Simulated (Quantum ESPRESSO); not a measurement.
# Ra (Im-3m) in Quantum ESPRESSO: equation of state

How stiff is Ra in PBE, and what volume does it want? The cell is scaled to several volumes.

Everything below comes from runs of Quantum ESPRESSO 7.5. Logs are shortened: lines on timing, memory, paths and dates and some standing lists are left out, and cuts for length are marked.

### Step 1. The crystal as given

The structure is cubic, space group Im-3m (No. 229). Conventional cell: a = 5.148 Å, b = 5.148 Å, c = 5.148 Å, α = 90.00°, β = 90.00°, γ = 90.00°. Ra (site symmetry m-3m) has 8 Ra at 4.46 Å as nearest neighbours.

### Step 2. Single point, PBE, 65.49 Å³/atom

Contents of pw.in:

```
&CONTROL
  calculation = 'scf'
  prefix = 'pwscf'
  outdir = './tmp'
  pseudo_dir = './pseudo'
  tprnfor = .true.
  tstress = .true.
  disk_io = 'nowf'
/
&SYSTEM
  ibrav = 0
  nat = 1
  ntyp = 1
  ecutwfc = 79
  ecutrho = 632
  nbnd = 16
  occupations = 'smearing'
  smearing = 'fd'
  degauss = 0.00367493
/
&ELECTRONS
  conv_thr = 2d-10
  electron_maxstep = 120
  mixing_beta = 0.5
/
ATOMIC_SPECIES
Ra   226.0254 Ra.paw.z_20.ld1.psl.v1.0.0-high.upf
CELL_PARAMETERS angstrom
  -2.5392119517    2.5392119517    2.5392119517
   2.5392119517   -2.5392119517    2.5392119517
   2.5392119517    2.5392119517   -2.5392119517
ATOMIC_POSITIONS crystal
Ra     0.0000000000    0.0000000000    0.0000000000
K_POINTS automatic
7 7 7 0 0 0
```

Potentials or basis: SSSP 1.3 efficiency PBE.

Launch:

```sh
> OMP_NUM_THREADS=1 mpirun -n 2 pw.x -nk 2 -in pw.in > pw.out
```

pw.out:

```text
This program is part of the open-source Quantum ESPRESSO suite
     for quantum simulation of materials; please cite
         "P. Giannozzi et al., J. Phys.:Condens. Matter 21 395502 (2009);
         "P. Giannozzi et al., J. Phys.:Condens. Matter 29 465901 (2017);
         "P. Giannozzi et al., J. Chem. Phys. 152 154105 (2020);
     in publications or presentations arising from this work. More details at

     file Ra.paw.z_20.ld1.psl.v1.0.0-high.upf: wavefunction(s)  6S 7S 6P 5D renormalized
     Message from routine setup:
     using ibrav=0 with symmetry is DISCOURAGED, use correct ibrav instead

     K-points division:     npool     =       2
     Subspace diagonalization in iterative solution of the eigenvalue problem:
     a serial algorithm will be used

     G-vector sticks info
     --------------------
     sticks:   dense  smooth     PW     G-vecs:    dense   smooth      PW
     Sum        3281    1637    471               118607    41907    6459

     Using Slab Decomposition

     bravais-lattice index     =            0
     lattice parameter (alat)  =       8.3111  a.u.
     unit-cell volume          =     441.9300 (a.u.)^3
     number of atoms/cell      =            1
     number of atomic types    =            1
     number of electrons       =        20.00
     number of Kohn-Sham states=           16
     kinetic-energy cutoff     =      79.0000  Ry
     charge density cutoff     =     632.0000  Ry
     scf convergence threshold =      2.0E-10
     mixing beta               =       0.5000
     number of iterations used =            8  plain     mixing
     Exchange-correlation= SLA  PW   PBX  PBC
                           (   1   4   3   4   0   0   0)

     celldm(1)=   8.311099  celldm(2)=   0.000000  celldm(3)=   0.000000
     celldm(4)=   0.000000  celldm(5)=   0.000000  celldm(6)=   0.000000

     crystal axes: (cart. coord. in units of alat)
               a(1) = (  -0.577350   0.577350   0.577350 )
               a(2) = (   0.577350  -0.577350   0.577350 )
               a(3) = (   0.577350   0.577350  -0.577350 )

     reciprocal axes: (cart. coord. in units 2 pi/alat)
               b(1) = ( -0.000000  0.866025  0.866025 )
               b(2) = (  0.866025 -0.000000  0.866025 )
               b(3) = (  0.866025  0.866025  0.000000 )

     PseudoPot. # 1 for Ra read from file:
     Ra.paw.z_20.ld1.psl.v1.0.0-high.upf
     Pseudo is Projector augmented-wave + core cor, Zval = 20.0
     Generated using &quot;atomic&quot; code by A. Dal Corso  v.6.3MaX
     Shape of augmentation charge: PSQ
     Using radial grid of 1287 points,  7 beta functions with:
                l(1) =   0
                l(2) =   0
                l(3) =   0
                l(4) =   1
                l(5) =   1
                l(6) =   2
                l(7) =   2
     Q(r) pseudized with 0 coefficients

     atomic species   valence    mass     pseudopotential
     Ra               20.00   226.02540     Ra( 1.00)

     48 Sym. Ops., with inversion, found

   Cartesian axes

     site n.     atom                  positions (alat units)
         1        Ra     tau(   1) = (   0.0000000   0.0000000   0.0000000  )

     number of k points=    20  Fermi-Dirac smearing, width (Ry)=  0.0037
                       cart. coord. in units 2pi/alat
        k(    1) = (   0.0000000   0.0000000   0.0000000), wk =   0.0058309
        k(    2) = (   0.1237179   0.1237179   0.0000000), wk =   0.0699708
        k(    3) = (   0.2474358   0.2474358   0.0000000), wk =   0.0699708
        k(    4) = (   0.3711537   0.3711537   0.0000000), wk =   0.0699708
        k(    5) = (   0.2474358   0.1237179   0.1237179), wk =   0.1399417
        k(    6) = (   0.3711537   0.2474358   0.1237179), wk =   0.2798834
        k(    7) = (   0.4948717   0.3711537   0.1237179), wk =   0.1399417
        k(    8) = (   0.4948717   0.2474358   0.2474358), wk =   0.1399417
        k(    9) = (   0.2474358   0.2474358   0.2474358), wk =   0.0466472
        k(   10) = (   0.3711537   0.3711537   0.2474358), wk =   0.1399417
        k(   11) = (  -0.0000000  -0.0000000   0.2474358), wk =   0.0349854
        k(   12) = (   0.4948717   0.3711537   0.3711537), wk =   0.0466472
        k(   13) = (  -0.0000000  -0.1237179   0.3711537), wk =   0.1399417
        k(   14) = (  -0.0000000  -0.2474358   0.4948717), wk =   0.1399417
        k(   15) = (   0.1237179  -0.1237179   0.4948717), wk =   0.1399417
        k(   16) = (  -0.7423075  -0.2474358  -0.2474358), wk =   0.1399417
        k(   17) = (  -0.0000000  -0.0000000   0.4948717), wk =   0.0349854
        k(   18) = (  -0.0000000  -0.1237179   0.6185896), wk =   0.1399417
        k(   19) = (  -0.7423075  -0.1237179  -0.1237179), wk =   0.0466472
        k(   20) = (  -0.0000000  -0.0000000   0.7423075), wk =   0.0349854

     Dense  grid:   118607 G-vectors     FFT dimensions: (  72,  72,  72)

     Smooth grid:    41907 G-vectors     FFT dimensions: (  48,  48,  48)

     Initial potential from superposition of free atoms

     starting charge      19.9843, renormalised to      20.0000
     Starting wfcs are   10 randomized atomic wfcs +    6 random wfcs
     Checking if some PAW data can be deallocated...

     Self-consistent Calculation

     iteration #  1     ecut=    79.00 Ry     beta= 0.50
     Davidson diagonalization with overlap
     ethr =  1.00E-02,  avg # of iterations =  6.7

     Threshold (ethr) on eigenvalues was too large:
     Diagonalizing with lowered threshold

     Davidson diagonalization with overlap
     ethr =  1.33E-05,  avg # of iterations =  7.8

     total energy              =   -1118.44289760 Ry
     estimated scf accuracy    <       0.00228350 Ry

     iteration #  2     ecut=    79.00 Ry     beta= 0.50
     Davidson diagonalization with overlap
     ethr =  1.14E-05,  avg # of iterations =  2.0

     total energy              =   -1118.44320855 Ry
     estimated scf accuracy    <       0.00014509 Ry

     iteration #  3     ecut=    79.00 Ry     beta= 0.50
     Davidson diagonalization with overlap
     ethr =  7.25E-07,  avg # of iterations =  3.1

     total energy              =   -1118.44324692 Ry
     estimated scf accuracy    <       0.00003381 Ry

     iteration #  4     ecut=    79.00 Ry     beta= 0.50
     Davidson diagonalization with overlap
     ethr =  1.69E-07,  avg # of iterations =  2.0

     total energy              =   -1118.44325194 Ry
     estimated scf accuracy    <       0.00000283 Ry

     iteration #  5     ecut=    79.00 Ry     beta= 0.50
     Davidson diagonalization with overlap
     ethr =  1.42E-08,  avg # of iterations =  2.4

     total energy              =   -1118.44325204 Ry
     estimated scf accuracy    <       0.00000045 Ry

     iteration #  6     ecut=    79.00 Ry     beta= 0.50
     Davidson diagonalization with overlap
     ethr =  2.26E-09,  avg # of iterations =  4.0

     total energy              =   -1118.44325224 Ry
     estimated scf accuracy    <       0.00000008 Ry

     iteration #  7     ecut=    79.00 Ry     beta= 0.50
     Davidson diagonalization with overlap
     ethr =  4.24E-10,  avg # of iterations =  4.0

     total energy              =   -1118.44325220 Ry
     estimated scf accuracy    <       0.00000017 Ry

     iteration #  8     ecut=    79.00 Ry     beta= 0.50
     Davidson diagonalization with overlap
     ethr =  4.24E-10,  avg # of iterations =  3.0

     total energy              =   -1118.44325222 Ry
     estimated scf accuracy    <       0.00000001 Ry

     iteration #  9     ecut=    79.00 Ry     beta= 0.50
     Davidson diagonalization with overlap
     ethr =  5.70E-11,  avg # of iterations =  2.0

     total energy              =   -1118.44325221 Ry
     estimated scf accuracy    <       0.00000002 Ry

     iteration # 10     ecut=    79.00 Ry     beta= 0.50
     Davidson diagonalization with overlap
     ethr =  5.70E-11,  avg # of iterations =  4.8

     total energy              =   -1118.44325221 Ry
     estimated scf accuracy    <       0.00000001 Ry

     iteration # 11     ecut=    79.00 Ry     beta= 0.50
     Davidson diagonalization with overlap
     ethr =  5.32E-11,  avg # of iterations =  2.0

     total energy              =   -1118.44325221 Ry
     estimated scf accuracy    <          2.5E-09 Ry

     iteration # 12     ecut=    79.00 Ry     beta= 0.50
     Davidson diagonalization with overlap
     ethr =  1.27E-11,  avg # of iterations =  1.2

     total energy              =   -1118.44325222 Ry
     estimated scf accuracy    <          1.5E-09 Ry

     iteration # 13     ecut=    79.00 Ry     beta= 0.50
     Davidson diagonalization with overlap
     ethr =  7.55E-12,  avg # of iterations =  2.0

     total energy              =   -1118.44325222 Ry
     estimated scf accuracy    <          5.1E-10 Ry

     iteration # 14     ecut=    79.00 Ry     beta= 0.50
     Davidson diagonalization with overlap
     ethr =  2.53E-12,  avg # of iterations =  2.0

     End of self-consistent calculation

          k = 0.0000 0.0000 0.0000 (  5281 PWs)   bands (ev):

   -57.0725 -57.0725 -57.0725 -57.0684 -57.0684 -22.9006  -4.3147  -4.3147
    -4.3147   4.7298  10.1192  10.1192  10.1192  11.6939  11.6939  13.7921

          k = 0.1237 0.1237 0.0000 (  5255 PWs)   bands (ev):

   -57.0725 -57.0723 -57.0723 -57.0683 -57.0683 -22.8940  -4.4570  -4.3568
    -4.3160   5.1661   9.7502   9.7956  10.5482  11.2498  11.5824  14.3739

          k = 0.2474 0.2474 0.0000 (  5235 PWs)   bands (ev):

   -57.0724 -57.0723 -57.0721 -57.0683 -57.0680 -22.8792  -4.7502  -4.4488
    -4.3190   6.1541   9.1378   9.1688  11.5263  11.6529  11.7838  14.6404

          k = 0.3712 0.3712 0.0000 (  5236 PWs)   bands (ev):

   -57.0725 -57.0723 -57.0721 -57.0682 -57.0679 -22.8672  -4.9642  -4.5203
    -4.3214   6.7729   8.8216   9.3648  11.6616  12.1937  13.3399  13.6737

          k = 0.2474 0.1237 0.1237 (  5230 PWs)   bands (ev):

   -57.0724 -57.0722 -57.0721 -57.0682 -57.0680 -22.8833  -4.6582  -4.4098
    -4.3479   5.9111   9.2008   9.3455  11.0084  11.4221  12.0348  14.8398

          k = 0.3712 0.2474 0.1237 (  5234 PWs)   bands (ev):

   -57.0724 -57.0723 -57.0721 -57.0682 -57.0680 -22.8698  -4.8674  -4.5230
    -4.3623   6.8703   8.7980   9.0484  11.3105  12.2911  12.8468  14.2346

          k = 0.4949 0.3712 0.1237 (  5250 PWs)   bands (ev):

   -57.0724 -57.0723 -57.0723 -57.0682 -57.0681 -22.8638  -4.9520  -4.5787
    -4.3657   7.1633   8.7714   9.2765  11.2469  12.5370  13.7113  13.8982

          k = 0.4949 0.2474 0.2474 (  5248 PWs)   bands (ev):

   -57.0723 -57.0723 -57.0722 -57.0682 -57.0681 -22.8624  -4.8637  -4.6834
    -4.3974   7.7088   8.5711   8.9479  11.6684  11.8673  13.0736  14.7077

          k = 0.2474 0.2474 0.2474 (  5261 PWs)   bands (ev):

   -57.0724 -57.0724 -57.0723 -57.0683 -57.0683 -22.8733  -4.8228  -4.4312
    -4.4312   6.8309   8.7880   8.7880  11.9694  11.9694  12.8593  15.1460

          k = 0.3712 0.3712 0.2474 (  5229 PWs)   bands (ev):

   -57.0723 -57.0723 -57.0722 -57.0681 -57.0679 -22.8653  -4.8718  -4.5818
    -4.4484   7.6682   8.6301   8.9087  12.0070  12.5123  12.6990  14.3846

          k =-0.0000-0.0000 0.2474 (  5233 PWs)   bands (ev):

   -57.0723 -57.0722 -57.0722 -57.0684 -57.0681 -22.8877  -4.4966  -4.4002
    -4.4002   5.5805   9.8995   9.8995  10.0205  10.5164  12.3273  15.4713

          k = 0.4949 0.3712 0.3712 (  5216 PWs)   bands (ev):

   -57.0723 -57.0721 -57.0721 -57.0679 -57.0679 -22.8632  -4.7304  -4.7304
    -4.5142   8.2770   8.7813   8.7813  11.3196  12.5469  12.5469  15.1106

          k =-0.0000-0.1237 0.3712 (  5249 PWs)   bands (ev):

   -57.0724 -57.0723 -57.0722 -57.0684 -57.0681 -22.8735  -4.7347  -4.4953
    -4.4197   6.5378   8.9519   9.5382  10.3660  11.5984  12.3782  14.2043

          k =-0.0000-0.2474 0.4949 (  5237 PWs)   bands (ev):

   -57.0724 -57.0722 -57.0721 -57.0682 -57.0681 -22.8621  -4.9281  -4.5690
    -4.4156   7.1814   8.8497   9.2339  10.4179  12.4027  13.4840  14.6442

          k = 0.1237-0.1237 0.4949 (  5238 PWs)   bands (ev):

   -57.0723 -57.0722 -57.0721 -57.0683 -57.0681 -22.8613  -4.8442  -4.6237
    -4.4600   7.4266   8.3994   9.4466  10.6782  11.5487  12.9886  14.8745

          k =-0.7423-0.2474-0.2474 (  5244 PWs)   bands (ev):

   -57.0723 -57.0722 -57.0722 -57.0682 -57.0681 -22.8558  -4.8843  -4.7026
    -4.4605   7.8060   8.5101   8.8756  10.7962  12.2892  13.4575  14.7703

          k =-0.0000-0.0000 0.4949 (  5246 PWs)   bands (ev):

   -57.0723 -57.0723 -57.0721 -57.0682 -57.0682 -22.8608  -4.7344  -4.5967
    -4.5967   7.3417   8.3577  10.2670  10.2670  11.3205  11.6694  15.2801

          k =-0.0000-0.1237 0.6186 (  5255 PWs)   bands (ev):

   -57.0723 -57.0723 -57.0722 -57.0683 -57.0682 -22.8506  -4.8451  -4.6752
    -4.6149   7.7562   8.0058  10.0353  10.3704  12.0138  13.1685  15.0827

          k =-0.7423-0.1237-0.1237 (  5264 PWs)   bands (ev):

   -57.0722 -57.0722 -57.0722 -57.0683 -57.0683 -22.8458  -4.7970  -4.7970
    -4.6295   7.7773   7.7773   9.8181  11.8764  11.8764  13.4519  14.7203

          k =-0.0000-0.0000 0.7423 (  5238 PWs)   bands (ev):

   -57.0722 -57.0722 -57.0720 -57.0682 -57.0681 -22.8413  -4.7835  -4.7571
    -4.7571   7.4945   7.5404  11.6727  11.7017  11.7017  13.3010  14.6514

     the Fermi energy is     7.8877 ev

!    total energy              =   -1118.44325222 Ry
     total all-electron energy =    -49948.721052 Ry
     estimated scf accuracy    <          1.4E-10 Ry
     smearing contrib. (-TS)   =      -0.00071819 Ry
     internal energy E=F+TS    =   -1118.44253403 Ry

     The total energy is F=E-TS. E is the sum of the following terms:
     one-electron contribution =    -186.29426605 Ry
     hartree contribution      =      92.07220483 Ry
     xc contribution           =     -63.16004686 Ry
     ewald contribution        =    -151.68480956 Ry
     one-center paw contrib.   =    -809.37561639 Ry

     convergence has been achieved in  14 iterations

     Forces acting on atoms (cartesian axes, Ry/au):

     atom    1 type  1   force =     0.00000000    0.00000000    0.00000000

     Total force =     0.000000     Total SCF correction =     0.000000

     Computing stress (Cartesian axis) and pressure

          total   stress  (Ry/bohr**3)                   (kbar)     P=        1.80
   0.00001221   0.00000000   0.00000000            1.80        0.00        0.00
  -0.00000000   0.00001221   0.00000000           -0.00        1.80        0.00
  -0.00000000  -0.00000000   0.00001221           -0.00       -0.00        1.80

=------------------------------------------------------------------------------=
   JOB DONE.
=------------------------------------------------------------------------------=
```

Wall time 64 s (2 MPI ranks of AMD EPYC, shared host); peak memory 0.62 GiB.

What came out:

- Free energy: -15217.1957 eV
- Pressure: 0.2 GPa
- Band gap on the k mesh: none (metal or under the smearing width)

Caveat: spin-orbit coupling is left out, which moves the levels of the heavy elements.

### Step 3. Single point, PBE, 66.85 Å³/atom

pw.in, as its differences from that of step 2:

```diff
@@ -28,5 +28,5 @@
 CELL_PARAMETERS angstrom
-  -2.5392119517    2.5392119517    2.5392119517
-   2.5392119517   -2.5392119517    2.5392119517
-   2.5392119517    2.5392119517   -2.5392119517
+  -2.5567243117    2.5567243117    2.5567243117
+   2.5567243117   -2.5567243117    2.5567243117
+   2.5567243117    2.5567243117   -2.5567243117
 ATOMIC_POSITIONS crystal
```

Potentials or basis: SSSP 1.3 efficiency PBE.

Launch:

```sh
> OMP_NUM_THREADS=1 mpirun -n 2 pw.x -nk 2 -in pw.in > pw.out
```

It took 74 s on 2 MPI ranks of AMD EPYC, shared host; peak memory 0.64 GiB.

It converged, with:

```
Free energy            : -15217.2016 eV
Pressure               : 0.0 GPa
Band gap on the k mesh : none (metal or under the smearing width)
```

Caveat: spin-orbit coupling is left out, which moves the levels of the heavy elements.

### Step 4. Single point, PBE, 68.22 Å³/atom

pw.in, as its differences from that of step 3:

```diff
@@ -28,5 +28,5 @@
 CELL_PARAMETERS angstrom
-  -2.5567243117    2.5567243117    2.5567243117
-   2.5567243117   -2.5567243117    2.5567243117
-   2.5567243117    2.5567243117   -2.5567243117
+  -2.5740000000    2.5740000000    2.5740000000
+   2.5740000000   -2.5740000000    2.5740000000
+   2.5740000000    2.5740000000   -2.5740000000
 ATOMIC_POSITIONS crystal
```

Launch:

```sh
> OMP_NUM_THREADS=1 mpirun -n 2 pw.x -nk 2 -in pw.in > pw.out
```

It took 63 s on 2 MPI ranks of AMD EPYC, shared host; peak memory 0.64 GiB.

The run converged. Its results:

| Property | Result |
| --- | --- |
| Free energy | -15217.2060 eV |
| Pressure | -0.2 GPa |
| Band gap on the k mesh | none (metal or under the smearing width) |

Caveat: spin-orbit coupling is left out, which moves the levels of the heavy elements.

### Step 5. Single point, PBE, 69.58 Å³/atom

pw.in, as its differences from that of step 4:

```diff
@@ -28,5 +28,5 @@
 CELL_PARAMETERS angstrom
-  -2.5740000000    2.5740000000    2.5740000000
-   2.5740000000   -2.5740000000    2.5740000000
-   2.5740000000    2.5740000000   -2.5740000000
+  -2.5910468544    2.5910468544    2.5910468544
+   2.5910468544   -2.5910468544    2.5910468544
+   2.5910468544    2.5910468544   -2.5910468544
 ATOMIC_POSITIONS crystal
```

Launch:

```sh
> OMP_NUM_THREADS=1 mpirun -n 2 pw.x -nk 2 -in pw.in > pw.out
```

It took 59 s on 2 MPI ranks of AMD EPYC, shared host; peak memory 0.64 GiB.

It converged, with:

```yaml
Free_energy: -15217.2088 eV
Pressure: -0.3 GPa
Band_gap_on_the_k_mesh: none (metal or under the smearing width)
```

Caveat: spin-orbit coupling is left out, which moves the levels of the heavy elements.

### Step 6. Single point, PBE, 70.94 Å³/atom

pw.in, as its differences from that of step 5:

```diff
@@ -28,5 +28,5 @@
 CELL_PARAMETERS angstrom
-  -2.5910468544    2.5910468544    2.5910468544
-   2.5910468544   -2.5910468544    2.5910468544
-   2.5910468544    2.5910468544   -2.5910468544
+  -2.6078723054    2.6078723054    2.6078723054
+   2.6078723054   -2.6078723054    2.6078723054
+   2.6078723054    2.6078723054   -2.6078723054
 ATOMIC_POSITIONS crystal
```

Potentials or basis: SSSP 1.3 efficiency PBE.

Launch:

```sh
> OMP_NUM_THREADS=1 mpirun -n 2 pw.x -nk 2 -in pw.in > pw.out
```

It took 50 s on 2 MPI ranks of AMD EPYC, shared host; peak memory 0.66 GiB.

The run converged. Its results:

```yaml
Free_energy: -15217.2102 eV
Pressure: -0.5 GPa
Band_gap_on_the_k_mesh: none (metal or under the smearing width)
```

Caveat: spin-orbit coupling is left out, which moves the levels of the heavy elements.

### Step 7. Single point, PBE, 72.31 Å³/atom

pw.in, as its differences from that of step 6:

```diff
@@ -28,5 +28,5 @@
 CELL_PARAMETERS angstrom
-  -2.6078723054    2.6078723054    2.6078723054
-   2.6078723054   -2.6078723054    2.6078723054
-   2.6078723054    2.6078723054   -2.6078723054
+  -2.6244834049    2.6244834049    2.6244834049
+   2.6244834049   -2.6244834049    2.6244834049
+   2.6244834049    2.6244834049   -2.6244834049
 ATOMIC_POSITIONS crystal
```

Launch:

```sh
> OMP_NUM_THREADS=1 mpirun -n 2 pw.x -nk 2 -in pw.in > pw.out
```

Wall time 54 s (2 MPI ranks of AMD EPYC, shared host); peak memory 0.66 GiB.

Results (log left out):

- Free energy: -15217.2103 eV
- Pressure: -0.6 GPa
- Band gap on the k mesh: none (metal or under the smearing width)

Caveat: spin-orbit coupling is left out, which moves the levels of the heavy elements.

### Step 8. Equation of state, PBE

Potentials or basis: SSSP 1.3 efficiency PBE.

No new run: the results of the series are fitted here.

Results:

```yaml
Equilibrium_volume: "71.66 Å³/atom (rough: see the caveat)"
Bulk_modulus: 8.3 GPa (rough)
```

Energy against volume, from the lowest point:
| volume (Å³/atom) | energy (meV/atom) |
| --- | --- |
| 65.487 | 14.60 |
| 66.852 | 8.69 |
| 68.216 | 4.31 |
| 69.580 | 1.46 |
| 70.945 | 0.04 |
| 72.309 | 0.00 |

Caveat: the fit is doubtful: noisy points or a state that changes with volume; spin-orbit coupling is left out, which moves the levels of the heavy elements.
